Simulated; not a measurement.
LiF with Cs replacing Li — gradients around a point defect

Defect: Cs replacing Li, neutral cell, 54 atoms; a supercell of LiF (rock salt type, Fm-3m) built from a structure deposited in the COD, with the ions relaxed around the defect (PBE).

```cif
data_CsLi26F27
_symmetry_space_group_name_H-M 'Fm-3m'
_symmetry_Int_Tables_number 225
_cell_length_a 12.0840
_cell_length_b 12.0840
_cell_length_c 12.0840
_cell_angle_alpha 90.000
_cell_angle_beta 90.000
_cell_angle_gamma 90.000
loop_
_atom_site_label
_atom_site_type_symbol
_atom_site_symmetry_multiplicity
_atom_site_Wyckoff_symbol
_atom_site_fract_x
_atom_site_fract_y
_atom_site_fract_z
Cs Cs 4 a 0.0000 0.0000 0.0000
Li2 Li 48 h 0.1727 0.1727 0.0000
Li5 Li 32 f 0.3343 0.1657 0.1657
Li15 Li 24 e 0.5000 0.5000 0.3428
F28 F 32 f 0.1661 0.1661 0.1661
F30 F 24 e 0.5000 0.5000 0.2010
F32 F 48 i 0.5000 0.3330 0.3330
F41 F 4 b 0.5000 0.5000 0.5000
```

One atom of each set is listed; the run and its k-mesh use a cell of 54 atoms with edges of 8.54, 8.54, 8.54 Å.

The numbers come from a DFT calculation (PBE, plane waves and PAW, scalar-relativistic, 420 eV cutoff, Γ-centred 3×3×3 k-points, Fermi–Dirac smearing 0.01 eV).

C_Q = eQV_zz/h, which is 24.18 MHz for Q = 1 b and V_zz = 10²¹ V/m²; η = (V_xx − V_yy)/V_zz.

Moments used: Q(133Cs) = -3.430 mb; Q(7Li) = -40.10 mb. A dash for C_Q marks nuclei without such a moment.

Q: List the sites by distance from the defect with their parameters.

A: The run is not spin-polarised.

```
site  atoms alike  distance (Å)  to the next image (Å)  V_zz (10²¹ V/m²)     η  C_Q (MHz)
  Cs            1          0.00                   8.54              0.00     –          0
 F30            6          2.43                   7.04             -4.01  0.00          –
 Li2           12          2.95                   5.59              0.12  0.88     -0.118
 F28            8          3.48                   6.05              0.36  0.00          –
Li15            6          4.14                   6.33             -0.13  0.00      0.123
 F32           12          4.50                   4.50             -2.47  0.34          –
 Li5            8          4.93                   4.93            <0.005     –         ≈0
 F41            1          6.04                   6.04              0.00     –          –
```

In the pure host every site is cubic and has no gradient, so all of these come from the defect and its images.

The impurity has 6 F at 2.43 Å.

The defect repeats with the cell of 54 atoms, so it feels its images. F32, Li5 and F41 lie about as near to a second image as to the first, so V_zz and η there (zeros too) aren't those beside a lone defect. The relaxation keeps the site symmetry m-3m of the start, so the impurity can't leave its site; a start off the site could end lower. With these PAW files V_zz is typically within 2 to 3 % of all-electron values, but misses above 10 % occur on Li. The cell keeps the host's lattice, and with the defect in it the PBE pressure is 11 GPa. Where η is near 1 the sign of V_zz means little.

Timing: the run behind this (54 atoms in its input) took 2.8 min (wall time) on one thread of Arm Neoverse V1, with a peak memory of 1.1 GiB. The command was `dft run input.yaml --threads 1 --pin off --max-ram 3072MiB --backend cpu --events-out ev --progress --plain --runs-dir out`. The machine was shared, so the time is rough. The program was a development build.
